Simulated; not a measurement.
## MgCrF₆, a database entry at a rescaled volume

```xyz
16
Lattice="5.0832 2.9348 8.7486 -2.5416 1.4674 4.3743 0.0000 -2.9348 4.3743" Properties=species:S:1:pos:R:3 pbc="T T T"
Cr    0.0000    0.0000    0.0000
Cr    2.5416    1.4674    4.3743
F    -1.0421   -1.2033    7.6987
F     1.4995    0.2641   12.0730
F     1.5631   -0.3008    7.6987
F     4.1047    1.1666   12.0730
F    -0.5210    1.5041    7.6987
F     2.0206    2.9715   12.0730
F     1.0421    1.2033    5.4241
F     3.5836    2.6707    9.7984
F    -1.5631    0.3008    5.4241
F     0.9785    1.7682    9.7984
F     0.5210   -1.5041    5.4241
F     3.0626   -0.0367    9.7984
Mg    0.0000    0.0000    6.5614
Mg    2.5416    1.4674   10.9357
```

The numbers come from plane-wave PAW DFT: PBE, with U_eff = 3.15 eV on Cr d (all-electron-ortho-atomic projectors), collinear spin, 420 eV, 2×4×4 Γ-centred k points, gaussian occupations (width 0.1069 eV). Nothing was relaxed.

Magnetic state (reached from a saved solution, and it need not be the lowest): Cr1 up, Cr2 up.

Q: What is the character of the valence top and the conduction bottom?

A: Within 0.7 eV of the edges, the states project mainly on F p (55 %) and Cr d (42 %) below the gap and on Cr d (66 %) and F p (29 %) above it.

Q: What is the band gap?

A: The gap is 1.09 eV, indirect or between spins (the least direct gap found is 1.14 eV).

Q: How large are the moments?

A: Cr1 +1.95, Cr2 +1.95 μB of spin moment in Bader basins; net size 4.00 μB a cell.

Q: Give the Bader charges.

A: Bader charges in e: Mg +1.78, Cr +2.31, F -0.68. In the mean Cr gives up most and F takes most.

Origin: a database entry at a rescaled volume.

The run behind this (16 atoms in its input) needed 1.7 min (wall time) on 2 threads (processor not recorded). The program was a development build.
